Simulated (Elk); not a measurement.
Density of states of Hf$_{2}$Pd

```cif
data_structure
_symmetry_space_group_name_H-M 'I4/mmm'
_symmetry_Int_Tables_number 139
_cell_length_a 3.2660
_cell_length_b 3.2660
_cell_length_c 10.7718
_cell_angle_alpha 90.000
_cell_angle_beta 90.000
_cell_angle_gamma 90.000
_cell_volume 114.90
loop_
_atom_site_label
_atom_site_type_symbol
_atom_site_symmetry_multiplicity
_atom_site_Wyckoff_symbol
_atom_site_fract_x
_atom_site_fract_y
_atom_site_fract_z
_atom_site_occupancy
Hf1 Hf 4 e 0.50000 0.50000 0.15833 1
Pd1 Pd 2 a 0.00000 0.00000 0.00000 1
```

The runs use the primitive cell with vectors (-1.633, 1.633, 5.386), (1.633, -1.633, 5.386), (1.633, 1.633, -5.386) Å, to which the k mesh refers.

The cell is the one relaxed in the Materials Project (mp-11454), not relaxed further here; entries there can be hypothetical.

Spin polarisation is left out, and whether a magnetic state lies lower isn't shown here.

Spin–orbit coupling is left out, though it moves levels of the heavy atoms by tenths of an eV or more.

Level of theory: DFT, PBE, all-electron APW+lo, Dirac cores, scalar-relativistic bands (Elk 11.2.3 with local patches).

Settings: a Γ-centred 14×14×14 k mesh, Fermi–Dirac smearing of 0.0816 eV, R·Kmax = 8 on the mean sphere radius, lmax = 10, no spin polarisation; no run of a second program bears this one out, and levels, gaps and moments can depend on Elk's basis and start.

Problem. Which of the resolved shells contributes most within 0.3 eV of the Fermi level?

Solution. Hf d, with 35 % of all states there; Pd d follows with 16 %.

Problem. Where is the centre of the filled Hf f states between -15 eV and the top of the filled states?

Solution. -11.67 eV from the Fermi level.

Problem. Tabulate the density of states.

Solution. States per eV and cell, averaged over 0.4 eV, from -12.1 to 6.6 eV, with energies (bin centres) from the Fermi level; empty bins are left out. The partial columns, the largest 4 alone, are parts inside the muffin-tin spheres by angular momentum, or the part between the spheres (interstitial), summed over atoms of an element.
```tsv
E (eV)	total	Hf f	Hf d	Pd d	interstitial
-12.0	24.21	24.15	0.00	0.00	0.06
-11.6	48.42	48.29	0.00	0.01	0.11
-7.7	0.01	0.00	0.00	0.00	0.01
-7.4	0.09	0.00	0.00	0.00	0.05
-7.0	0.18	0.00	0.00	0.00	0.10
-6.6	0.26	0.00	0.00	0.00	0.14
-6.2	0.34	0.00	0.00	0.01	0.19
-5.8	0.45	0.00	0.01	0.02	0.24
-5.4	0.67	0.00	0.02	0.08	0.33
-5.0	2.04	0.00	0.13	0.76	0.74
-4.7	4.00	0.01	0.28	2.05	1.19
-4.3	5.25	0.01	0.40	3.16	1.29
-3.9	6.50	0.02	0.50	4.20	1.41
-3.5	6.17	0.02	0.40	4.48	1.04
-3.1	3.44	0.01	0.22	2.44	0.59
-2.7	1.56	0.01	0.16	0.79	0.42
-2.3	1.47	0.00	0.27	0.45	0.52
-2.0	1.44	0.00	0.34	0.31	0.55
-1.6	1.97	0.01	0.56	0.46	0.68
-1.2	2.85	0.01	1.03	0.53	0.97
-0.8	4.24	0.02	1.68	0.56	1.52
-0.4	2.57	0.02	1.00	0.26	0.98
0.0	2.12	0.01	0.75	0.33	0.76
0.4	1.66	0.01	0.55	0.28	0.59
0.7	2.14	0.01	0.78	0.24	0.78
1.1	3.33	0.02	1.59	0.33	1.05
1.5	3.02	0.02	1.77	0.21	0.84
1.9	3.69	0.03	2.28	0.24	0.97
2.3	3.60	0.03	2.22	0.27	0.91
2.7	2.44	0.02	1.48	0.22	0.60
3.1	1.76	0.02	1.06	0.16	0.42
3.4	1.30	0.01	0.80	0.11	0.30
3.8	1.25	0.02	0.76	0.09	0.29
4.2	1.71	0.02	1.10	0.09	0.37
4.6	2.23	0.03	1.50	0.10	0.44
5.0	2.72	0.03	1.92	0.11	0.49
5.4	2.62	0.03	1.95	0.11	0.42
5.8	2.81	0.02	2.15	0.11	0.41
6.1	2.26	0.02	1.64	0.07	0.36
6.5	1.69	0.02	1.08	0.06	0.33
```

Timing: the Elk run behind this (3 atoms in its input) took 7 min (wall time) on one thread (processor not recorded).
